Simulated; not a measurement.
# BaTiO3 (Amm2): Pb in place of Ti, part 2 of 2

Aim: put Pb in place of Ti into a supercell of BaTiO3 (Amm2) with 30 atoms, relax the atoms and find what it costs and how the neighbours respond.

DFT PBEsol, scalar-relativistic, plane waves, PAW.

**3. The log goes on: Pb_Ti, charge +0, atoms relaxed at the host's cell**

Output, continued:

```text
iter 5 did not close the SCF: its close was put off for the readings that it lacked (scf_convergence_deferred on its scf_iter line)
SCF iter   5: F=-69438.194451 eV  HF=-69438.194451 eV  |F-HF|=9.11e-8  |Δ(HF+E_count)|=   2.93e-8  Δρ=6.74e-6  dr2=1.61e-7  ethr=6.49e-10  ⟨swp⟩=2.0  Hψ=733  notcnv=0  defer=76
SCF iter   6: F=-69438.194451 eV  HF=-69438.194451 eV  |F-HF|=7.16e-9  |Δ(HF+E_count)|=   9.37e-9  Δρ=2.17e-6  dr2=1.50e-8  ethr=6.66e-11  ⟨swp⟩=11.0  Hψ=2393  notcnv=0
SCF 6 converged in 6 iterations: F = -69438.194451 eV  dr2 = 1.50e-8
relax step   6: F+E_penalty+E_count = -69438.19445115 eV  Δ(F+E_penalty+E_count) = -2.132e-3 eV  max|allowed force component| = 1.415e-2 eV/Å  Δτ_max = 0.0107 Å  (6 SCF iters, dr2 threshold 1.05e-6 eV, accepted)
iter 1 solved again at ethr=8.72e-12 eV; its pass at ethr=3.10e-3 eV (dr2=2.11e-8 eV) is discarded
SCF iter   1: F=—  HF=-69438.194471 eV  |F-HF|=—  |Δ(HF+E_count)|=         —  Δρ=2.86e-6  dr2=2.05e-8  ethr=8.72e-12  ⟨swp⟩=2.3  Hψ=1194  notcnv=0
preconditioner: auto → Resta (q_TF=auto, 2.530 Å⁻¹)  ε∞=5.4  [insulator: Δε(μ)=2.554 eV  Ē_g=12.928 eV  σ=0.020 eV  W_gap=1.00  n_scr=102 (ndim 8)  ℏωp=27.1 eV  f_vac=0.000  D(μ)=0.00/eV (n_scr^D=0)  ε∞_Penn≈5.4]
iter 2 did not close the SCF: its close was put off for the readings that it lacked (scf_convergence_deferred on its scf_iter line)
SCF iter   2: F=-69438.194451 eV  HF=-69438.194451 eV  |F-HF|=9.17e-10  |Δ(HF+E_count)|=   1.99e-5  Δρ=1.03e-6  dr2=3.73e-9  ethr=8.46e-12  ⟨swp⟩=2.7  Hψ=742  notcnv=0
iter 3 did not close the SCF: its close was put off for the readings that it lacked (scf_convergence_deferred on its scf_iter line)
SCF iter   3: F=-69438.194451 eV  HF=-69438.194451 eV  |F-HF|=4.37e-10  |Δ(HF+E_count)|=   1.15e-9  Δρ=5.91e-7  dr2=1.47e-9  ethr=1.54e-12  ⟨swp⟩=2.0  Hψ=491  notcnv=0
iter 4 did not close the SCF: its close was put off for the readings that it lacked (scf_convergence_deferred on its scf_iter line)
SCF iter   4: F=-69438.194451 eV  HF=-69438.194451 eV  |F-HF|=2.91e-11  |Δ(HF+E_count)|=  7.28e-10  Δρ=1.36e-7  dr2=8.35e-11  ethr=1.00e-12  ⟨swp⟩=2.0  Hψ=554  notcnv=0
iter 5 did not close the SCF: its close was put off for the readings that it lacked (scf_convergence_deferred on its scf_iter line)
SCF iter   5: F=-69438.194451 eV  HF=-69438.194451 eV  |F-HF|=2.91e-11  |Δ(HF+E_count)|=  1.46e-11  Δρ=6.85e-8  dr2=7.03e-12  ethr=1.00e-12  ⟨swp⟩=1.0  Hψ=377  notcnv=0
SCF iter   6: F=-69438.194451 eV  HF=-69438.194451 eV  |F-HF|=0.00e0  |Δ(HF+E_count)|=  1.46e-11  Δρ=1.66e-8  dr2=6.00e-13  ethr=1.00e-12  ⟨swp⟩=2.7  Hψ=1314  notcnv=0
SCF 7 converged in 6 iterations: F = -69438.194451 eV  dr2 = 6.00e-13
relax step   7: F+E_penalty+E_count = -69438.19445116 eV  Δ(F+E_penalty+E_count) = -6.839e-9 eV  max|allowed force component| = 1.415e-2 eV/Å  Δτ_max = 0.0000 Å  (6 SCF iters, accepted)
SCF converged after 6 iterations
Free energy (F): -69438.194451 eV
Harris-Foulkes:  -69438.194451 eV  (|F-HF|=0.00e0)
Internal energy: -69438.194451 eV  (E = F + TS)
E sigma→0 (E₀):  -69438.194451 eV
Fermi energy:    11.943042 eV
--- Per-component energies (eV) ---
  E_band       = -572.546497
  E_kinetic    = 5853.183819
  E_local      = -12520.938675  (includes V_loc(G=0)·N_el)
  E_nonlocal   = 1599.251623
  E_hartree    = 4910.887648
  E_xc         = -3040.748704
  E_vxc        = -3272.130403  (∫ρ·V_xc dr)
  E_paw        = -48954.498920  (= ΣΔE_a)
  E_vpaw       = -2053.732466  (= ΣTr[D̂ρ^β])
  E_aug_tail   = 0.044330  (compensation charges beyond the density's cutoff)
  E_ewald      = -17287.678392
  E_core_change = 2.302819  (= ΣΔE_core)
  E_smearing   = -0.000000  (= −TS)
  E_closure    = 0.000000  (closes the sum)
  Σ components = -69438.194451   (vs F -69438.194451, Δ=0.00e0)
--- Forces (eV/Å), atoms counted from 1 ---
  atom   1  Ba    -0.00086677     0.00583324    -0.00603435
  atom   2  Ba    -0.00422148     0.00108745    -0.00011072
  atom   3  Ba    -0.00149060     0.00211858     0.00112966
  atom   4  Ba     0.00086677     0.00583324    -0.00603435
  atom   5  Ba     0.00422148     0.00108745    -0.00011072
  atom   6  Ba     0.00149060     0.00211858     0.00112966
  atom   7  Pb    -0.00000000    -0.01073728    -0.01327023
  atom   8  Ti    -0.00000000     0.01252961    -0.00470348
  atom   9  Ti    -0.00000000    -0.00405278     0.00382069
  atom  10  Ti     0.00000000    -0.01104162     0.00257295
  atom  11  Ti     0.00000000     0.01415271     0.00941919
  atom  12  Ti     0.00000000    -0.00973615     0.00451698
  atom  13  O      0.00000000    -0.00176843     0.00776977
  atom  14  O     -0.00000000    -0.00658746     0.00374716
  atom  15  O      0.00000000    -0.00275499    -0.00217131
  atom  16  O      0.00000000     0.00205708     0.00471810
  atom  17  O     -0.00000000    -0.01273421    -0.01100273
  atom  18  O     -0.00000000     0.00134856    -0.00385427
  atom  19  O     -0.00000000     0.00682926     0.00142573
  atom  20  O      0.00000000    -0.00560175     0.00314591
  atom  21  O      0.00000000    -0.00215802    -0.00245754
  atom  22  O      0.00000000    -0.00168983     0.00141560
  atom  23  O      0.00000000     0.00052858     0.00698985
  atom  24  O      0.00000000     0.01102044    -0.00062487
  atom  25  O      0.00939810     0.00085417     0.00393762
  atom  26  O      0.00390891    -0.00088910    -0.00283407
  atom  27  O     -0.00032112     0.00119362    -0.00181690
  atom  28  O     -0.00939810     0.00085417     0.00393762
  atom  29  O     -0.00390891    -0.00088910    -0.00283407
  atom  30  O      0.00032112     0.00119362    -0.00181690
  max |Σ_I F_I| component: 3.15e-7 eV/Å
--- Band table (eV) ---
  k-point 0: bands = ["-45.3446", "-45.2438", "-45.2337", "-45.2049", "-45.1392", "-21.7983", "-21.7453", "-21.7413", "-21.7237", "-21.6874", "-21.6791", "-21.6665", "-21.6524", "-21.6498", "-21.6130", "-21.5943", "-21.5865", "-21.5835", "-21.5608", "-21.5199", "-13.9768", "-13.8594", "-13.8171", "-13.7453", "-13.7164", "-13.6530", "-7.4364", "-7.0496", "-6.8680", "-6.2858", "-6.1905", "-5.9875", "-5.8897", "-5.8270", "-5.7184", "-5.5705", "-5.3993", "-5.3321", "-5.3040", "-5.2760", "-5.2028", "-5.1368", "-5.1205", "-5.0902", "-4.8787", "-4.8718", "-4.8606", "-3.5370", "-3.4408", "0.2652", "0.2676", "0.4436", "0.7584", "0.7714", "0.8091", "0.8621", "0.8958", "0.9194", "0.9393", "1.0179", "1.0368", "1.0774", "1.1051", "1.1469", "1.1713", "1.2017", "1.2088", "2.8715", "6.2405", "6.3186", "6.6914", "6.7315", "6.8201", "6.8390", "6.9482", "7.0127", "7.2173", "7.2359", "7.3831", "7.5289", "7.5726", "7.6402", "7.8080", "7.8341", "7.8412", "7.8955", "8.0823", "8.0893", "8.1757", "8.2154", "8.2417", "8.3208", "8.3828", "8.6796", "8.6973", "8.7845", "8.8080", "8.8913", "9.0385", "9.0788", "9.1113", "9.1634", "9.2493", "9.2891", "9.3871", "9.5318", "9.5517", "9.5623", "9.6229", "9.6575", "9.7630", "9.8182", "9.9383", "10.1317", "10.1361", "10.2413", "10.2798", "10.3098", "10.3546", "10.5130", "10.6037", "13.2199", "13.3030", "13.3732", "13.5997", "13.9106", "14.0824", "14.1120", "14.3425", "14.6179", "14.6412", "14.6629", "14.6958", "14.7535", "14.9125", "14.9926", "15.0581", "15.4908", "15.7014", "15.8403", "16.1536", "16.2962", "16.3549", "16.9879", "17.1236", "17.4699", "17.5445", "17.6659", "17.7306", "18.0498", "18.1553"]
  k-point 1: bands = ["-45.3446", "-45.2438", "-45.2337", "-45.2049", "-45.1392", "-21.7983", "-21.7453", "-21.7412", "-21.7237", "-21.6875", "-21.6791", "-21.6665", "-21.6523", "-21.6498", "-21.6130", "-21.5943", "-21.5865", "-21.5835", "-21.5608", "-21.5199", "-13.9685", "-13.8615", "-13.8285", "-13.7427", "-13.7110", "-13.6560", "-7.4337", "-7.0561", "-6.9032", "-6.2132", "-6.1628", "-5.9903", "-5.8734", "-5.8507", "-5.7499", "-5.4979", "-5.4197", "-5.3257", "-5.2937", "-5.2925", "-5.2393", "-5.1881", "-5.1429", "-5.0692", "-4.8767", "-4.8720", "-4.8596", "-3.5362", "-3.4422", "0.3941", "0.4285", "0.5829", "0.6011", "0.6424", "0.7964", "0.8536", "0.8724", "0.9163", "0.9370", "0.9804", "1.0183", "1.0431", "1.0913", "1.1263", "1.1445", "1.2156", "1.2204", "2.8807", "6.2851", "6.3626", "6.6175", "6.6870", "6.8536", "6.8747", "6.9700", "7.0630", "7.1204", "7.3868", "7.4850", "7.5367", "7.6175", "7.6813", "7.7002", "7.8747", "7.8979", "7.9911", "8.0209", "8.1134", "8.1518", "8.2232", "8.2490", "8.2975", "8.3900", "8.5071", "8.5176", "8.7591", "8.9227", "8.9382", "8.9665", "9.0332", "9.0502", "9.1132", "9.1870", "9.2685", "9.3160", "9.4694", "9.5225", "9.6709", "9.7286", "9.7900", "9.8769", "9.8803", "9.9145", "10.0377", "10.0685", "10.1027", "10.2129", "10.2752", "10.3513", "10.5823", "10.6661", "13.2377", "13.2485", "13.3540", "13.6832", "14.0577", "14.0638", "14.1887", "14.3397", "14.4983", "14.6337", "14.7226", "14.7229", "14.8237", "14.8568", "14.9749", "15.0312", "15.3697", "15.7036", "16.0154", "16.2829", "16.5536", "16.7108", "16.7814", "16.9047", "17.1557", "17.5080", "17.7621", "17.9205", "18.0511", "18.1640"]
  k-point 2: bands = ["-45.3446", "-45.2438", "-45.2337", "-45.2049", "-45.1392", "-21.7983", "-21.7454", "-21.7412", "-21.7190", "-21.6873", "-21.6790", "-21.6666", "-21.6525", "-21.6233", "-21.6133", "-21.6130", "-21.5944", "-21.5834", "-21.5608", "-21.5250", "-13.9323", "-13.9009", "-13.7811", "-13.7422", "-13.7313", "-13.6844", "-7.1946", "-7.0479", "-6.8440", "-6.5145", "-6.1805", "-6.1225", "-5.8531", "-5.7965", "-5.6318", "-5.5398", "-5.4061", "-5.3735", "-5.2796", "-5.2724", "-5.2451", "-5.2268", "-5.1969", "-5.1639", "-4.8792", "-4.8727", "-4.8613", "-3.4519", "-3.3221", "0.4440", "0.4671", "0.6252", "0.6666", "0.6718", "0.6930", "0.7578", "0.7700", "0.8471", "0.8860", "0.9338", "0.9655", "0.9818", "1.0981", "1.1676", "1.2406", "1.2904", "1.3191", "3.1454", "5.8177", "6.2579", "6.3004", "6.8047", "6.9141", "7.0954", "7.2180", "7.2810", "7.3140", "7.4414", "7.5020", "7.5373", "7.6077", "7.6608", "7.7219", "7.8053", "7.8704", "7.9475", "7.9990", "8.0844", "8.1411", "8.2102", "8.2256", "8.2673", "8.3280", "8.4312", "8.4818", "8.6226", "8.6992", "8.7725", "8.8392", "8.9902", "9.0667", "9.1784", "9.2792", "9.3403", "9.4533", "9.5171", "9.6124", "9.6744", "9.7733", "9.8300", "9.8687", "9.9906", "10.0162", "10.0486", "10.0903", "10.1453", "10.2023", "10.2204", "10.2642", "10.3226", "10.4559", "13.4069", "13.5755", "13.8424", "13.9287", "14.0068", "14.1072", "14.2473", "14.2958", "14.3504", "14.4283", "14.4735", "14.5035", "14.5652", "14.7508", "14.8532", "14.9123", "15.6488", "16.2009", "16.4641", "16.8715", "16.8996", "16.9297", "16.9702", "17.0248", "17.2797", "17.6337", "17.7868", "17.8973", "17.9621", "18.0112"]
--- Relaxed structure (7 steps of the walk, 7 accepted, 0 SCFs on fresh bases) ---
  F+E_penalty+E_count = -69438.19445116 eV   max|allowed force component| = 1.415e-2 eV/Å
  atoms:
    - { symbol: Ba, position: [0.3360452745168613, 0.330825642220404, 0.6665588803723446] }
    - { symbol: Ba, position: [0.1688550977131592, 0.16500508571468187, 0.32947298209380527] }
    - { symbol: Ba, position: [0.9981000757513386, 0.9978651383511036, 1.0044344415666344] }
    - { symbol: Ba, position: [0.830825642220404, 0.8360452745168613, 0.6665588803723446] }
    - { symbol: Ba, position: [0.6650050857146821, 0.6688550977131594, 0.32947298209380527] }
    - { symbol: Ba, position: [0.49786513835110335, 0.49810007575133847, 0.00443444156663483] }
    - { symbol: Pb, position: [0.8351357727366824, 0.3351357727366824, 0.6659756127906095] }
    - { symbol: Ti, position: [0.6572122099432748, 0.15721220994327473, 0.3347881104496481] }
    - { symbol: Ti, position: [0.49438232235576124, 0.9943823223557613, 0.9971972152024128] }
    - { symbol: Ti, position: [0.3229762447483958, 0.8229762447483957, 0.6682275528781365] }
    - { symbol: Ti, position: [0.16874920631072882, 0.6687492063107288, 0.3277084556554272] }
    - { symbol: Ti, position: [0.9951517226316997, 0.4951517226316997, 1.0094684423896143] }
    - { symbol: O, position: [0.6598749743697399, 0.1598749743697399, 0.8449907710805714] }
    - { symbol: O, position: [0.5060155716323644, 0.00601557163236438, 0.4959711957116062] }
    - { symbol: O, position: [0.33686350028210876, 0.8368635002821089, 0.16796137058623625] }
    - { symbol: O, position: [0.17278447678606723, 0.6727844767860671, 0.8308276419001528] }
    - { symbol: O, position: [0.014224419286282763, 0.5142244192862828, 0.4899815716817513] }
    - { symbol: O, position: [0.8406351157107096, 0.3406351157107095, 0.16242210857426784] }
    - { symbol: O, position: [0.7488642787135695, 0.2488642787135696, 0.48900272756710045] }
    - { symbol: O, position: [0.586075162001416, 0.0860751620014159, 0.17104947739997164] }
    - { symbol: O, position: [0.4192133767638033, 0.9192133767638033, 0.8399043508458751] }
    - { symbol: O, position: [0.2540122224034449, 0.7540122224034449, 0.5006457971463906] }
    - { symbol: O, position: [0.0897799791196664, 0.5897799791196664, 0.1647741846188254] }
    - { symbol: O, position: [0.9284009691620468, 0.42840096916204684, 0.8394586706754861] }
    - { symbol: O, position: [0.5774390710244863, 0.605418105705267, 0.6663103758342692] }
    - { symbol: O, position: [0.42076974516114174, 0.4235642550185384, 0.32828850768278406] }
    - { symbol: O, position: [0.253064120268046, 0.2529968635972128, 1.00475718387312] }
    - { symbol: O, position: [0.10541810570526677, 0.0774390710244861, 0.6663103758342692] }
    - { symbol: O, position: [0.9235642550185384, 0.9207697451611417, 0.32828850768278406] }
    - { symbol: O, position: [0.7529968635972133, 0.7530641202680464, 1.00475718387312] }
```

Run time: 31 s. Hardware: 8 threads of Arm Neoverse V2, shared host; peak memory 1.2 GiB.

The steps of the relaxation:

```tsv
step	energy from step 1 (eV/cell)	largest force component (eV/Å)
1	0.0000	5.9968
2	-1.5375	2.2981
3	-1.7472	0.9649
4	-1.9473	0.3390
5	-1.9658	0.1048
6	-1.9679	0.0141
7	-1.9679	0.0142
```

Step 1 is the start. Step 7 solves the same geometry again.

The largest move, 0.18 Å, is shared by several atoms, O13 among them.

It ends with free energy -69438.194 eV, gap on the mesh 2.55 eV.

**4. How the shell moved**

| state | neighbours of the first change (round the atom where it ends) | largest move from the ideal sites (Å) | cell moment (μB) | gap on the mesh (eV) |
| --- | --- | --- | --- | --- |
| ideal sites | 2 O at 1.87, 2 O at 1.98, 2 O at 2.15 Å |  | 0.00 |  |
| charge 0 | 2 O at 2.09, 1 O at 2.11, 1 O at 2.12, 2 O at 2.14 Å | 0.17 | 0.00 | 2.55 |

**5. Results**

What follows sums up all 2 parts.

```
                 quantity    value
formation energy, neutral  7.76 eV
    largest move, neutral   0.17 Å
```

In words: With atoms taken from and given to the elements' standard states, the neutral defect costs 7.76 eV; that is one limit of the chemical potentials, and it holds no correction for gases. In the neutral cell the 6 nearest neighbours move out by 0.12 Å on average. A cell of 30 atoms is small: the defect feels its images, and no test of size was made. Spin–orbit coupling is left out.
